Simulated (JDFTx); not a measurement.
## Si under changes of volume

One of the cells (20.165 Å³/atom); the others are scaled copies at fixed shape and fractional positions:

```xyz
2
Lattice="0.0000 2.7219 2.7219 2.7219 0.0000 2.7219 2.7219 2.7219 0.0000" Properties=species:S:1:pos:R:3 pbc="T T T"
Si    2.7219    2.7219    2.7219
Si    4.0828    4.0828    4.0828
```

| Property | Result |
| --- | --- |
| Program | JDFTx 1.7.0 (patched build) |
| Functional | PBEsol |
| Potentials or basis | PseudoDojo-SR-PBEsol-0.4.1-standard with smoothed tails |
| Cutoff | 490 eV |
| Density cutoff | 3918 eV |
| k mesh | 8 × 8 × 8 |
| Occupations | fermi-dirac, width 0.05 eV |
| Spin | no spin polarisation |

```csv
volume (Å³/atom),energy over the lowest point (meV/atom),pressure (GPa),gap on the mesh (eV)
18.955,?,?,?
19.358,6.70,3.4,0.45
19.761,0.81,1.3,0.49
20.165,0.00,-0.6,0.52
20.568,3.78,-2.4,0.55
20.971,11.67,-3.9,0.58
21.375,23.25,-5.3,0.61
```

**Question.** What does the run at 18.955 Å³/atom give?

**Answer.** Energy over the lowest point 18.23 meV/atom; pressure 5.8 GPa; gap on the mesh 0.42 eV.

Worked out: A Birch-Murnaghan fit of order 3 (a polynomial in V^(-2/3)) to the other rows has its minimum at 20.03 Å³/atom with B0 = V·E''(V) = 94 GPa and B' = 4.4. It gives 18.29 meV/atom at 18.955 Å³/atom, against the run's 18.23, and -dE/dV = 5.8 GPa, against 5.8. A straight line through the other rows of the gap, of slope 1.59 eV per unit of ln V, extrapolates to 0.42 eV, against the run's 0.42.

Energies are extrapolated to zero smearing.

A mesh can miss the band edges.

Run times: 7 timed runs behind this (PBEsol equation of state; inputs of 2 atoms) took 9.7 to 11 s of wall time each (median 10 s), on one thread of Intel Xeon Platinum 8488C (Sapphire Rapids). Launch command: `jdftx -c 1 -i Si.in -o Si.out`. The hosts were shared with other jobs.
